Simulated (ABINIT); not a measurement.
A calculation with ABINIT 10.8.3 (patched build) of CuO (ASE script, structure from a POSCAR):

The input run.py:

```python
import json, os
import numpy as np
from ase.units import GPa
from ase.calculators.abinit import Abinit, AbinitProfile
from ase.io import read

atoms = read('POSCAR')

profile = AbinitProfile(command='mpirun --bind-to none -np 4 abinit', pp_paths=[os.path.abspath('pseudos')])
params = dict(
    pps='pawxml', xc='PBE',
    chksymtnons=0,
    tolsym=1e-06,
    ecut=707.496,
    pawecutdg=1306.1465,
    pawxcdev=0,
    pawovlp=30,
    kptopt=1,
    ngkpt=[9, 5, 5],
    nshiftk=1,
    shiftk=[0.0, 0.0, 0.0],
    ixc=11,
    nband=60,
    occopt=3,
    tsmear=0.05,
    nstep=100,
    tolvrs=1e-09,
    prtwf=0,
    prtden=0,
)

atoms.calc = Abinit(profile=profile, directory='run', **params)
energy = atoms.get_potential_energy()
forces = atoms.get_forces()
stress = atoms.get_stress()
print(f'energy {energy:.6f} eV')
print('forces (eV/A)')
print(np.round(forces, 5))
print('stress (GPa, Voigt, tension positive)', np.round(stress / GPa, 4))
json.dump(dict(energy=energy, forces=forces.tolist(), stress=stress.tolist(), cell=atoms.cell.tolist(), frac=atoms.get_scaled_positions(wrap=False).tolist()), open('results.json', 'w'))
```

POSCAR

```
CuO
1.0
    2.3418500000     -1.7113000000      0.0000000000
   -1.4918200000     -1.7113000000     -5.0578700000
    2.3418500000      5.1339000000      0.0000000000
Cu O
4 4
Direct
    0.3213271600      0.9565765600      0.2905417800
    0.6786728400      0.0434234400      0.7094582200
    0.3225567000      0.5218645100      0.6836463300
    0.6774433000      0.4781354900      0.3163536700
    0.4176716400      0.7073204800      0.0098998500
    0.4139283600      0.7926795200      0.6585001500
    0.2249395900      0.3481680500      0.0734239800
    0.9434604100      0.1518319500      0.2581760200
```

Potentials or basis: JTH PAW PBE v2.0.

Command:

```console
$ python run.py
```

Task: Write the same calculation in another form: native input, structure from a POSCAR.

Result: As run:

The input run.abi:

```
# Pseudopotentials
pp_dirpath "./"
pseudos "Cu.GGA_PBE-JTH.xml, O.GGA_PBE-JTH.xml"

# Structure
structure "poscar:POSCAR"
natom 8
chkprim 0
chksymtnons 0
tolsym 1.0e-6

# Plane-wave basis
ecut 26.0
pawecutdg 48.0
pawxcdev 0
pawovlp 30

# k points
kptopt 1
ngkpt 9 5 5
nshiftk 1
shiftk 0.0 0.0 0.0

# Exchange and correlation
ixc 11

# Bands and occupations
nband 60
occopt 3
tsmear 0.05 eV

# SCF cycle
nstep 100
tolvrs 1.0e-9

# Output
iomode 3
prtwf 0
prtden 0
prteig 0
prtebands 0
enunit 1
```

The input POSCAR:

```
CuO
1.0
    2.3418500000     -1.7113000000      0.0000000000
   -1.4918200000     -1.7113000000     -5.0578700000
    2.3418500000      5.1339000000      0.0000000000
Cu O
4 4
Direct
    0.3213271600      0.9565765600      0.2905417800  Cu
    0.6786728400      0.0434234400      0.7094582200  Cu
    0.3225567000      0.5218645100      0.6836463300  Cu
    0.6774433000      0.4781354900      0.3163536700  Cu
    0.4176716400      0.7073204800      0.0098998500  O
    0.4139283600      0.7926795200      0.6585001500  O
    0.2249395900      0.3481680500      0.0734239800  O
    0.9434604100      0.1518319500      0.2581760200  O
```

Potentials or basis: JTH PAW PBE v2.0.

The run is started by

```bash
$ mpirun --bind-to none -np 4 abinit run.abi > log 2>&1
```

Both were run:

|  | ASE script, structure from a POSCAR | native input, structure from a POSCAR |
| --- | --- | --- |
| Pressure | 56.8 GPa | 56.8 GPa |
| Largest force | 16.726 eV/Å | 16.726 eV/Å |
| Band gap on the k mesh | none (metal or under the smearing width) | none (metal or under the smearing width) |

Keys that steer only the numerical path or the files written may differ.

Caveat: the atomic spheres overlap; the pressure on the cell as given is tens of GPa; the run has no spin polarisation; semilocal functionals often make such compounds metallic where correlation or magnetic order opens a gap, which also shifts bond lengths; forces of over 1 eV/Å show positions far from the minimum, so gaps and moduli don't describe the material at rest.

Run times: two timed runs behind this (PBE single point; inputs of 8 atoms) took 10 min of wall time each, on 4 MPI ranks of Arm Neoverse V2. The hosts were shared with other jobs.
